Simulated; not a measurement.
CaIrO3:

```
Ir Ca O
1.0
     1.57330   -4.93450    0.00000
     1.57330    4.93450    0.00000
     0.00000    0.00000    7.30190
Ir Ca O
2 2 6
Direct
  0.00000 0.00000 0.00000
  0.00000 0.00000 0.50000
  0.75020 0.24980 0.25000
  0.24980 0.75020 0.75000
  0.62760 0.37240 0.55050
  0.37240 0.62760 0.05050
  0.37240 0.62760 0.44950
  0.62760 0.37240 0.94950
  0.07560 0.92440 0.25000
  0.92440 0.07560 0.75000
```

Program: an electronic-structure code. Alike in all runs: task band structure; potentials or basis built-in PAW; no spin polarisation; cell as given; k mesh 7 × 7 × 3; cutoff (eV) 420; smearing fermi-dirac 0.05 eV.

Task: Order these runs on this cell by their pressure, lowest first.
A. level PBE
B. level PBEsol
C. level LDA

Result: C (-10.0 GPa), B (-4.0 GPa), A (3.8 GPa).

Caveats: the PAW data sets come from PBE, with cores solved anew for the run's functional, which leaves a small shift of forces and pressure (some runs).

Wall time of the runs with 10 atoms in the input: PBE band structure, 11 s; LDA band structure, 11 s; PBEsol band structure, 12 s. They ran on 4 threads of Arm Neoverse V2. Each time covers all that its run computed. The hosts were shared with other jobs. The program was a development build.
